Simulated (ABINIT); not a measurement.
Runs of ABINIT 10.8.3 (patched build) on HgS. It takes space group F-43m (No. 216, cubic). The conventional cell has a = 5.852 Å, b = 5.852 Å, c = 5.852 Å, α = 90.00°, β = 90.00°, γ = 90.00°. Hg (site symmetry -43m) has 4 S at 2.53 Å as nearest neighbours. Around S (site symmetry -43m) lie 4 Hg at 2.53 Å. Measurements of this composition are mostly on another form, of space group No. 152.

```csv
share of exact exchange,gap on the mesh (eV),pressure (GPa)
0.25,0.32,2.3
0.35,0.71,(b)
0.15,none,3.7
0.05,none,4.7
0.5,(a),-0.3
```

Alike in all rows: task single point; level HSE06; potentials or basis SPMS NC PBE v1.0; no spin polarisation; cell as given; k mesh 3 × 3 × 3; cutoff (eV) 599; smearing fermi-dirac 0.05 eV; the mesh is coarse, so values aren't converged.

Task: Estimate the missing entries.

Result: (a) 1.31; (b) 1.3.

Caveats: all runs use coarse meshes; exact exchange is summed on a coarse mesh, which widens gaps by tenths of an eV; Libxc's HSE differs a little from that of other programs; the potentials were made for another functional, which shifts forces and pressure; spin-orbit coupling is left out, which moves the levels of the heavy elements (some runs).

A k mesh can miss the band edges, and the runs leave out spin-orbit coupling on Hg.

A gap of «none» marks a metal or a gap under the smearing width.

Runs at the PBE level aren't shown here.

Run times: 5 timed runs behind this (HSE06 single point; inputs of 2 atoms) took 85 s to 3.3 min of wall time each (median 2.3 min), on 4 MPI ranks of Arm Neoverse V2. Launch command: `mpirun --bind-to none -np 4 abinit run.abi > log 2>&1`. The hosts were shared with other jobs, which can slow a run.
